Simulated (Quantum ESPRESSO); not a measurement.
AgI (Iodargyrite):

```
I Ag
1.0
     4.59000    0.00000    0.00000
    -2.29500    3.97506    0.00000
     0.00000    0.00000    7.52000
I Ag
2 2
Direct
  0.33333 0.66667 0.50000
  0.66667 0.33333 0.00000
  0.33333 0.66667 0.13000
  0.66667 0.33333 0.63000
```

```yaml
Program: Quantum ESPRESSO 7.5
Task: phonons
Functional: LDA
Potentials_or_basis: JTH 2.0 LDA
Cutoff: 490 eV
Density_cutoff: 2939 eV
k_mesh: 6 × 6 × 4, shifted
Occupations: fermi-dirac, width 0.05 eV
Spin: no spin polarisation
Form_of_the_LDA_correlation: PW92
Mixing_beta: 0.5
Most_SCF_iterations: 120
SCF_threshold: 8e-10 Ry
```

The cell and the atoms were relaxed first, to 32.28 Å³/atom (a = 4.500 Å, b = 4.500 Å, c = 7.363 Å, α = 90.00°, β = 90.00°, γ = 120.00°), and the response was taken there.

The first run showed a gap, so the response started from a second, tighter run with fixed occupations.

Q: What is the highest optical frequency at the zone centre, leaving out the macroscopic field of polar modes?

A: 135 cm⁻¹, a mode of symmetry B1 (silent).

Optical modes at Γ, degenerate ones joined, polar ones without the macroscopic field:
| cm⁻¹ | components | symmetry | active in | IR intensity, summed ((D/Å)²/amu) |
| --- | --- | --- | --- | --- |
| 20 | 2 | E2 | Raman | 0.00 |
| 85 | 1 | B1 | silent | 0.00 |
| 120 | 1 | A1 | IR and Raman | 1.10 |
| 122 | 2 | E1 | IR and Raman | 2.27 |
| 127 | 2 | E2 | Raman | 0.00 |
| 135 | 1 | B1 | silent | 0.00 |

Caveat: the cutoff is low for these files, which shifts pressure and relaxed volume; the shifted mesh misses Γ, where the gap is smaller or closed, so treating the crystal as an insulator may be wrong and the dielectric response too small.

Cost: the LDA phonon run behind this needed 9.1 min (wall time) on one thread of Intel Xeon 6975P-C (Granite Rapids). The host was shared with other jobs.
